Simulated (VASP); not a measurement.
# CdSe: 2 changes to a working input (phonon-limited transport)

CdSe, P6_3mc (no. 186), 4 atoms in the cell. PBE, Boltzmann transport, phonon-limited lifetimes; PAW potentials Cd, Se (PBE set).

This input works:

INCAR.step1:
```
ALGO     = Normal         # electronic algorithm
EDIFF    = 1E-8           # SCF threshold, eV
EDIFFG   = -0.001         # ionic threshold
EFERMI   = MIDGAP       
ENCUT    = 360            # plane-wave cutoff, eV
GGA      = PE             # functional
IBRION   = 2              # ionic algorithm
ISIF     = 3              # what is computed and relaxed
ISMEAR   = 0              # smearing method
LASPH    = T              # aspherical terms in the spheres
LCHARG   = F              # write CHGCAR
LREAL    = F              # projectors in reciprocal space
LWAVE    = F              # write WAVECAR
NELM     = 100            # most SCF steps
NSW      = 60             # ionic steps
PREC     = Accurate       # precision mode
SIGMA    = 0.01           # smearing width, eV
```

INCAR.step2, as INCAR.step1 but for:
```
- EDIFFG = -0.001
- IBRION = 2
- ISIF = 3
- NSW = 60
+ LEPSILON = T
```

INCAR.step3:
```
ALGO     = Normal         # electronic algorithm
EDIFF    = 1E-7           # SCF threshold, eV
EFERMI   = MIDGAP       
ELPH_POT_GENERATE= T            
ELPH_POT_LATTICE= 4.3803496785 0.0000000000 0.0000000000 -2.1901748393 3.7934940991 0.0000000000 0.0000000000 0.0000000000 7.1501886709
ENCUT    = 360            # plane-wave cutoff, eV
GGA      = PE             # functional
IBRION   = 6              # ionic algorithm
ISMEAR   = 0              # smearing method
KPAR     = 2            
LASPH    = T              # aspherical terms in the spheres
LCHARG   = F              # write CHGCAR
LREAL    = F              # projectors in reciprocal space
LWAVE    = F              # write WAVECAR
NELM     = 100            # most SCF steps
NFREE    = 2            
NSW      = 1              # ionic steps
PHON_BORN_CHARGES= 2.28772 0.00000 0.00000 0.00000 2.28772 0.00000 0.00000 0.00000 2.40655 2.28772 0.00000 0.00000 0.00000 2.28772 0.00000 0.00000 0.00000 2.40655 -2.28772 0.00000 0.00000 0.00000 -2.28772 0.00000 0.00000 0.00000 -2.40655 -2.28772 0.00000 0.00000 0.00000 -2.28772 0.00000 0.00000 0.00000 -2.40655
PHON_DIELECTRIC= 10.36552 0.00000 0.00000 0.00000 10.36552 0.00000 0.00000 0.00000 10.07827
POTIM    = 0.015          # step
PREC     = Accurate       # precision mode
SIGMA    = 0.01           # smearing width, eV
```

INCAR.step4:
```
ALGO     = Normal         # electronic algorithm
EDIFF    = 1E-8           # SCF threshold, eV
EFERMI   = MIDGAP       
ELPH_FERMI_NEDOS= 2001         
ELPH_IGNORE_IMAG_PHONONS= T            
ELPH_ISMEAR= -24          
ELPH_MODE= TRANSPORT    
ELPH_NBANDS= 26           
ELPH_SCATTERING_APPROX= SERTA        
ELPH_SELFEN_CARRIER_DEN= -1e17 1e17   
ELPH_SELFEN_TEMPS= 200 300 400  
ENCUT    = 360            # plane-wave cutoff, eV
GGA      = PE             # functional
ISMEAR   = 0              # smearing method
KPAR     = 8            
LASPH    = T              # aspherical terms in the spheres
LCHARG   = F              # write CHGCAR
LREAL    = F              # projectors in reciprocal space
LWAVE    = F              # write WAVECAR
NELM     = 100            # most SCF steps
PREC     = Accurate       # precision mode
SIGMA    = 0.01           # smearing width, eV
TRANSPORT_NEDOS= 501           
```

KPOINTS.step1:
```
k-points
0
Gamma
  8 8 5
```

KPOINTS.step2:
```
k-points
0
Gamma
  9 9 5
```

KPOINTS.step3:
```
Automatic mesh
0
Gamma
  2 2 2
  0 0 0
```

KPOINTS.step4:
```
k-points
0
Gamma
  5 5 3
```

KPOINTS_ELPH:
```
Automatic mesh
0
Gamma
  13 13 7
  0 0 0
```

POSCAR.step1:
```
CdSe
1.0
    4.3000000000      0.0000000000      0.0000000000
   -2.1500000000      3.7239092363      0.0000000000
    0.0000000000      0.0000000000      7.0200000000
Cd Se
2 2
Direct
    0.6666666667      0.3333333333      0.5000000000
    0.3333333333      0.6666666667      0.0000000000
    0.6666666667      0.3333333333      0.8850000000
    0.3333333333      0.6666666667      0.3850000000
```

POSCAR.step2:
```
Cd Se
 1.0000000000000000
     4.3803496785091092    0.0000000000000000   -0.0000000000000000
    -2.1901748392545546    3.7934940990762795    0.0000000000000000
     0.0000000000000000   -0.0000000000000000    7.1501886709056484
 Cd  Se
   2   2
Direct
  0.6666666667000031  0.3333333332999970  0.5046424055711591
  0.3333333332999970  0.6666666667000030  0.0046424055711591
  0.6666666667000031  0.3333333332999970  0.8803575944288387
  0.3333333332999970  0.6666666667000030  0.3803575944288389
```

POSCAR.step3:
```
Cd Se
 1.0000000000000000
     8.7606993570182183    0.0000000000000000    0.0000000000000000
    -4.3803496785091092    7.5869881981525591    0.0000000000000000
     0.0000000000000000    0.0000000000000000    7.1501886709056484
 Cd  Se
   8   8
Direct
  0.3333333333500016  0.1666666666499985  0.5046424055711591
  0.3333333333500016  0.6666666666499986  0.5046424055711591
  0.8333333333500017  0.1666666666499985  0.5046424055711591
  0.8333333333500017  0.6666666666499986  0.5046424055711591
  0.1666666666499985  0.3333333333500015  0.0046424055711591
  0.1666666666499985  0.8333333333500016  0.0046424055711591
  0.6666666666499985  0.3333333333500015  0.0046424055711591
  0.6666666666499985  0.8333333333500016  0.0046424055711591
  0.3333333333500016  0.1666666666499985  0.8803575944288387
  0.3333333333500016  0.6666666666499986  0.8803575944288387
  0.8333333333500017  0.1666666666499985  0.8803575944288387
  0.8333333333500017  0.6666666666499986  0.8803575944288387
  0.1666666666499985  0.3333333333500015  0.3803575944288389
  0.1666666666499985  0.8333333333500016  0.3803575944288389
  0.6666666666499985  0.3333333333500015  0.3803575944288389
  0.6666666666499985  0.8333333333500016  0.3803575944288389
```

Commands (each step's output is kept before the next begins):
```
cat potpaw_PBE.64/Cd/POTCAR potpaw_PBE.64/Se/POTCAR > POTCAR
cp INCAR.step1 INCAR
cp KPOINTS.step1 KPOINTS
cp POSCAR.step1 POSCAR
mpirun -np 8 vasp_std > vasp.out
cp CONTCAR POSCAR
cp INCAR.step2 INCAR
cp KPOINTS.step2 KPOINTS
cp POSCAR.step2 POSCAR
mpirun -np 8 vasp_std > vasp.out
cp INCAR.step3 INCAR
cp KPOINTS.step3 KPOINTS
cp POSCAR.step3 POSCAR
mpirun -np 8 vasp_std > vasp.out
cp CONTCAR_ELPH POSCAR
cp INCAR.step4 INCAR
cp KPOINTS.step4 KPOINTS
mpirun -np 8 vasp_std > vasp.out
```

Change A:

```
(step 4)
+ ELPH_SELFEN_DELTA = 0.5
+ ELPH_SELFEN_IMAG_SKIP = False
```

Change B:

```
(step 4)
+ ELPH_LR = 0
+ IFC_LR = 0
```

How does each of the changed runs end?

## Answer

- A: The run ends normally, but its results are wrong: electron mobility at 300 K 154.8 in place of 1100 cm^2/(V s); hole mobility at 300 K 10.67 in place of 15.12 cm^2/(V s). Broadening far too wide.
- B: The run ends normally, but its results are wrong: electron mobility at 300 K 2.143e4 in place of 1100 cm^2/(V s); hole mobility at 300 K 123.5 in place of 15.12 cm^2/(V s). Long-range terms off in a polar crystal.

The working inputs serve as the yardstick here. Their own meshes and cutoffs needn't be converged.

Run times: 4 timed runs behind this (inputs of 4 atoms) took 8.9 min to 4.5 h of wall time each, on 8 MPI ranks of Intel Xeon Platinum 8488C (Sapphire Rapids). For example: PBE relaxation, 4.5 h. The hosts were shared, so the times are rough.
